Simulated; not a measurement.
A first try at a convergence test of the plane-wave cutoff of SiO2, space group I-42d, using the Python package of the program (0.2.0).

The script reads `sio2.cif`:
```cif
data_SiO2
_cell_length_a 5.028893
_cell_length_b 5.028893
_cell_length_c 5.028893
_cell_angle_alpha 123.66094
_cell_angle_beta 123.66094
_cell_angle_gamma 83.76802
_symmetry_space_group_name_H-M 'P 1'
_symmetry_Int_Tables_number 1
loop_
_symmetry_equiv_pos_as_xyz
'x, y, z'
loop_
_atom_site_label
_atom_site_type_symbol
_atom_site_fract_x
_atom_site_fract_y
_atom_site_fract_z
Si1 Si    0.000000    0.000000    0.000000
Si2 Si    0.750000    0.250000    0.500000
O3 O    0.998380    0.625000    0.873380
O4 O    0.375000    0.248380    0.373380
O5 O    0.751620    0.125000    0.126620
O6 O    0.875000    0.001620    0.626620
```

Notebook, run cell by cell (the value of a cell's last expression is shown):

In [1]:
```python
import dft
from ase.io import read
```

In [2]:
```python
KMESH = (6, 6, 6)
FILLING = 'fixed'
```

In [3]:
```python
atoms = read('old_sio2.cif')
sio2 = dft.Crystal.from_ase(atoms)
```
```text
Traceback (most recent call last):
  File "<cell 3>", line 1, in <module>
    atoms = read('old_sio2.cif')
  ...
FileNotFoundError: [Errno 2] No such file or directory: 'old_sio2.cif'
```

Find the fault and give the corrected session.

The fault: the structure file's name is wrong. The correction:

```diff
--- before
+++ after
@@
 # %%
-atoms = read('old_sio2.cif')
+atoms = read('sio2.cif')
 sio2 = dft.Crystal.from_ase(atoms)
```

The cells in order, each with its output:

(earlier cells as before)

In [3]:
```python
atoms = read('sio2.cif')
sio2 = dft.Crystal.from_ase(atoms)
```

In [4]:
```python
len(sio2.resolved().sites)
```
Out [4]:
```text
6
```

In [5]:
```python
calc = (
    sio2.calculation()
    .functional(dft.Functional.LDA)
    .kpoints(mesh=KMESH)
    .occupations(FILLING)
)
```

In [6]:
```python
rows = []
for value in [300, 350, 400, 450, 500, 550]:
    summary = calc.basis(value).run(threads=1).report
    rows.append((value, summary['free_energy_ev'] / len(summary['lattice']['sites']), summary['n_iterations'], summary['n_pw']))
```
```text
DeckWarning: basis.ecutwfc = 300 eV is below the records' recommended 420 eV, and the density's cutoff is lower with it unless basis.ecutrho_ratio is high enough to keep the records' density cutoff: compare with a run at a higher cutoff
DeckWarning: basis.ecutwfc = 350 eV is below the records' recommended 420 eV, and the density's cutoff is lower with it unless basis.ecutrho_ratio is high enough to keep the records' density cutoff: compare with a run at a higher cutoff
DeckWarning: basis.ecutwfc = 400 eV is below the records' recommended 420 eV, and the density's cutoff is lower with it unless basis.ecutrho_ratio is high enough to keep the records' density cutoff: compare with a run at a higher cutoff
```

In [7]:
```python
print(' cutoff (eV)   F/atom (eV)    iterations   plane waves')
for row in rows:
    print(f'{str(row[0]):>12s}  {row[1]:12.5f}  {row[2]:12d}  {row[3]:12d}')
```
```text
 cutoff (eV)   F/atom (eV)    iterations   plane waves
         300    -573.87921             6           991
         350    -574.15016             6          1267
         400    -574.21359             6          1541
         450    -574.22471             6          1841
         500    -574.22590             6          2141
         550    -574.22604             6          2455
```

In [8]:
```python
for row in rows[:-1]:
    shift = 1000 * (row[1] - rows[-1][1])
    print(f'{row[0]}: {shift:+.2f} meV/atom' + ('  (within 5 meV)' if abs(shift) < 5 else ''))
```
```text
300: +346.82 meV/atom
350: +75.87 meV/atom
400: +12.45 meV/atom
450: +1.33 meV/atom  (within 5 meV)
500: +0.13 meV/atom  (within 5 meV)
```

The starting cell is as deposited in a crystallographic database; the results hold for this polymorph, which needn't be the stable one. Warnings are shown shortened and without file and line. Shifts are counted from the last row, which is itself no proven limit. It ran for 28 s on 1 thread of Arm Neoverse V1 (shared host), peak memory 0.45 GiB.
